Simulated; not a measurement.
TlCl:

```xyz
2
Lattice="3.8340 0.0000 0.0000 0.0000 3.8340 0.0000 0.0000 0.0000 3.8340" Properties=species:S:1:pos:R:3 pbc="T T T"
Tl    0.0000    0.0000    0.0000
Cl    1.9170    1.9170    1.9170
```

* Program: an electronic-structure code
* Task: relaxation of cell and atoms
* Functional: LDA
* Potentials or basis: built-in PAW
* Cutoff: 420 eV (not typed: the program's choice for these potentials)
* k mesh: 7 × 7 × 7
* Occupations: fermi-dirac, width 0.05 eV
* Spin: no spin polarisation

At the start: volume 28.18 Å³/atom.

Q: Where does the relaxation end?

A: It ends after 5 steps and the volume is 25.20 Å³/atom (-10.6 %); space group Pm-3m (No. 221, to 0.05 Å).

The path:
| step | energy change (eV) | largest force (eV/Å) | volume (Å³) |
| --- | --- | --- | --- |
| 1 | 0.0000 | 0.0000 | 56.36 |
| 2 | -0.0592 | 0.0000 | 52.23 |
| 3 | -0.0661 | 0.0000 | 49.92 |
| 4 | -0.0666 | 0.0000 | 50.39 |
| 5 | -0.0660 | 0.0000 | 50.39 |

Final structure:
```cif
data_structure
_symmetry_space_group_name_H-M 'P 1'
_symmetry_Int_Tables_number 1
_cell_length_a 3.6936
_cell_length_b 3.6936
_cell_length_c 3.6936
_cell_angle_alpha 90.000
_cell_angle_beta 90.000
_cell_angle_gamma 90.000
_cell_volume 50.39
loop_
_atom_site_label
_atom_site_type_symbol
_atom_site_fract_x
_atom_site_fract_y
_atom_site_fract_z
_atom_site_occupancy
Tl1 Tl 0.00000 0.00000 0.00000 1
Cl1 Cl 0.50000 0.50000 0.50000 1
```

Caveat: the plane-wave basis is chosen anew once the cell has moved, so the energies of steps on either side of that aren't comparable; the volume moved by -11 % from the deposited cell, more than functionals usually miss; the PAW data sets come from PBE, with cores solved anew for the run's functional, which leaves a small shift of forces and pressure.

The LDA cell relaxation behind this (2 atoms in its input) needed 2 s of wall time on 2 threads of Arm Neoverse V2, with a peak memory of 0.29 GiB. The command was `dft run input.yaml --threads 2 --pin off --max-ram 5632MiB --backend cpu --events-out ev --progress --plain --runs-dir out`. The host was shared with other jobs. The program was a development build.
